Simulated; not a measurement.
TePd:

```xyz
4
Lattice="4.1521 0.0000 0.0000 -2.0760 3.5958 0.0000 0.0000 0.0000 5.6719" Properties=species:S:1:pos:R:3 pbc="T T T"
Te    2.0761    1.1986    4.2539
Te    0.0000    2.3972    1.4180
Pd    0.0000    0.0000    2.8359
Pd    0.0000    0.0000    0.0000
```

A run of the program on this cell left the log below. Logs are shortened: lines on timing, memory, paths and dates and some standing lists are left out, and cuts for length are marked.

```text
Warning: RAYON_NUM_THREADS=2 ignored (pool sized by the plan → 2); use --threads N
Engine: dft, x86_64-unknown-linux-gnu
Pseudopotentials: kind: paw
Pseudopotential: Te, paw, valence charge 16, recommended cutoff 420 eV (normal), Te.paw
Pseudopotential: Pd, paw, valence charge 18, recommended cutoff 420 eV (normal), Pd.paw
Functional definition: PBEsol
  exchange = pbesol_x
  correlation = pbesol_c
Crystal: 4 atoms, lattice volume = 84.683 Å³
Basis set: ecut = 420 eV, 1645 PW (Γ), exchange–correlation on 60×60×80 points (8 copies of the dense FFT grid, shifted against one another)
Bands: 41, of which v1, the nominal top of the filled ones, is band 34 counted from 1 (33 counted from 0)
Symmetry: 24 space group operations
Space group: P63/mmc (ITA 194), of the structure as read, at distance tolerance 4.4e-5 Å
k-points: 15 of 100
Non-local potential: Te, projectors of the file, l = 0: 2, l = 1: 2, l = 2: 2, l = 3: 2
Non-local potential: Pd, projectors of the file, l = 0: 2, l = 1: 2, l = 2: 2, l = 3: 1
PAW form: soft (Blöchl's): semilocal exchange-correlation on the pseudo side does not see the compensation charge
PAW frozen core: Te, regenerated for the run's functional, and the local potential with it (the file was generated under x = pbe(κ = 0.804, μ = 0.2195149727645171), c = pbe(β = 0.06672455060314922))
PAW frozen core: Pd, regenerated for the run's functional, and the local potential with it (the file was generated under x = pbe(κ = 0.804, μ = 0.2195149727645171), c = pbe(β = 0.06672455060314922))
PAW one-centre angular grid: Te, 590 points (default); XC on 64 Gauss nodes
[... 120 lines left out ...]
  k-point 1: bands = ["-69.7775", "-69.7687", "-35.5856", "-35.5681", "-35.5681", "-35.5570", "-35.5570", "-35.4706", "-22.6748", "-22.6748", "-22.6703", "-22.6701", "-22.6700", "-22.6700", "-22.6675", "-22.6675", "-22.6656", "-22.6656", "1.5437", "3.1444", "9.0927", "9.5777", "9.5777", "10.5524", "11.0585", "11.0585", "11.2889", "11.2889", "12.2279", "12.2279", "13.7917", "14.0442", "14.5453", "14.5453", "16.3842", "16.3842", "17.8767", "19.1141", "20.1472", "20.1472", "21.8385"]
  k-point 2: bands = ["-69.7731", "-69.7731", "-35.5625", "-35.5625", "-35.5625", "-35.5625", "-35.5283", "-35.5283", "-22.6720", "-22.6720", "-22.6720", "-22.6720", "-22.6702", "-22.6702", "-22.6670", "-22.6670", "-22.6670", "-22.6670", "2.2207", "2.2207", "10.1943", "10.1943", "10.1943", "10.1943", "10.5019", "10.5019", "11.7054", "11.7054", "11.7054", "11.7054", "12.9524", "12.9524", "15.6682", "15.6682", "15.6682", "15.6682", "19.2647", "19.2647", "20.6969", "20.6969", "20.6969"]
  k-point 14: bands = ["-69.7731", "-69.7731", "-35.5642", "-35.5642", "-35.5634", "-35.5634", "-35.5281", "-35.5281", "-22.6738", "-22.6738", "-22.6713", "-22.6713", "-22.6681", "-22.6681", "-22.6665", "-22.6665", "-22.6652", "-22.6652", "3.0307", "3.0307", "8.8008", "8.8008", "9.9408", "9.9408", "10.5935", "10.5935", "11.7357", "11.7357", "11.9684", "11.9684", "12.2928", "12.2928", "13.1883", "13.1883", "16.5652", "16.5652", "19.1192", "19.1192", "21.2323", "21.2323", "22.4475"]
--- Elastic constants: 3 strain directions × 2 members + reference (group order 24) ---
  dense FFT box of the reference and of every strained cell: 30×30×40
  strains applied: 11, 33, 23; error gains: componentwise 1.00 (the most a stress slope's error grows in a printed constant), spectral 1.41 (1 for all six strains in a standard setting)
  C = ∂σ_k/∂η_j (tension-positive GPa; Voigt order 11 22 33 23 13 12):
       155.273    101.098     80.205     -0.000     -0.000     -0.000
       101.098    155.273     80.205     -0.000     -0.000     -0.000
        79.327     79.327    163.378     -0.000     -0.000      0.000
         0.000     -0.000      0.000     22.980      0.000     -0.000
         0.000     -0.000      0.000      0.000     22.980      0.000
        -0.000      0.000     -0.000     -0.000     -0.000     27.088
  reference stress σ⁰ (GPa):      0.793      0.793      1.677      0.000      0.000     -0.000
  C* (energy form; C + prestress term) asymmetry max|C*_kj − C*_jk| = 5.764e-3 GPa — a small one proves nothing (zero by symmetry where the batch's group is 432, −43m or m−3m); a large one is finite-difference/SCF noise where every solve meets its electron count
  moduli (Voigt/Reuss/Hill, GPa): K = 110.58/110.43/110.50   G = 28.83/27.23/28.03   E = 77.53   ν = 0.383
  mechanically stable: yes (min eigenvalue of sym C = 22.98 GPa)
  strain η (Voigt 11):  stress-route row diagonal C_11 = 155.27 GPa, energy-path curvature d²(F+E_count+ΔE)/dδ²/Ω₀ = 155.37 GPa
         δ    σ_11 (GPa)             F (eV)   n_scf  n_hpsi   n_pw
    -2.000e-3       0.4806      -27617.8240392       8   19747   1670
     2.000e-3       1.1017      -27617.8223676       6   15605   1678
  strain η (Voigt 33):  stress-route row diagonal C_33 = 163.38 GPa, energy-path curvature d²(F+E_count+ΔE)/dδ²/Ω₀ = 163.19 GPa
         δ    σ_33 (GPa)             F (eV)   n_scf  n_hpsi   n_pw
    -2.000e-3       1.3470      -27617.8249556       7   10016   1664
     2.000e-3       2.0005      -27617.8214307       6    8719   1674
  strain η (Voigt 23):  stress-route row diagonal C_44 = 22.98 GPa, energy-path curvature d²(F+E_count+ΔE)/dδ²/Ω₀ = 22.34 GPa
         δ    σ_23 (GPa)             F (eV)   n_scf  n_hpsi   n_pw
    -2.000e-3      -0.0460      -27617.8233391       7   23259   1670
     2.000e-3       0.0460      -27617.8233391       6   19827   1670
```

Question: What input gives this log?

Answer: Elastic constants with PBEsol, no spin polarisation. The files as run (others can give the same):

input.yaml
```yaml
crystal:
  lattice:
    - [4.1521, 0.0, 0.0]
    - [-2.07605, 3.5958240791, 0.0]
    - [0.0, 0.0, 5.6719]
  atoms:
    - { symbol: Te, position: [0.6666666667, 0.3333333333, 0.75] }
    - { symbol: Te, position: [0.3333333333, 0.6666666667, 0.25] }
    - { symbol: Pd, position: [0.0, 0.0, 0.5] }
    - { symbol: Pd, position: [0.0, 0.0, 0.0] }
hamiltonian:
  xc: pbesol
  pseudopotentials: { kind: paw }
kpoints:
  mp_grid: { grid: [5, 5, 4] }
scf:
  occupations: { method: fermi_dirac, width: 0.05 }
output:
  forces: true
  stress: true
elastic:
  mode: clamped_ion
  stencil: two_point
```

Potentials or basis: built-in PAW.
The run is started by
```bash
$ dft run input.yaml --threads 2 --pin off --max-ram 5632MiB --backend cpu --events-out ev --progress --plain --runs-dir out
```

Caveat: elastic constants of metals need much finer meshes, so these are rough; the PAW data sets come from PBE, with cores solved anew for the run's functional, which leaves a small shift of forces and pressure.

The PBEsol elastic-constant run behind this (4 atoms in its input) took 7.9 s of wall time on 2 threads of Intel Xeon 6975P-C (Granite Rapids), with a peak memory of 0.47 GiB. The host was shared, so the time is rough. The program was a development build.
